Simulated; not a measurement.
Crystal: Ge.

```
Ge
1.0
     3.99759    0.00000    0.00000
    -1.99879    3.46201    0.00000
     0.00000    0.00000    6.59938
Ge
4
Direct
  0.33333 0.66667 0.93710
  0.66667 0.33333 0.43710
  0.33333 0.66667 0.56290
  0.66667 0.33333 0.06290
```

This isn't the form of Ge at room conditions, which is diamond.

Base run:

| Item | Value |
| --- | --- |
| Program | unnamed code |
| Functional | r2SCAN |
| Potentials or basis | all-electron LAPW, scalar-relativistic |
| Cutoff | 291 eV (chosen from the basis error) |
| Basis error allowed | 0.002 eV/atom |
| k mesh | 8 × 8 × 4 |
| Occupations | fermi-dirac, width 0.05 eV |
| Spin | no spin polarisation |

Its results: pressure 0.0 GPa; largest force 0.005 eV/Å.

**Question.** The run is repeated on the same cell with these changes: functional from r2SCAN to LDA. What comes out?

**Answer.** Pressure -1.9 GPa; largest force 0.003 eV/Å.

Wall times with 4 atoms in the input: LDA band structure, 24 s; r2SCAN band structure, 26 s. They ran on 2 threads of Arm Neoverse V2. Each time covers all that its run computed. The hosts were shared, and the program was a development build.
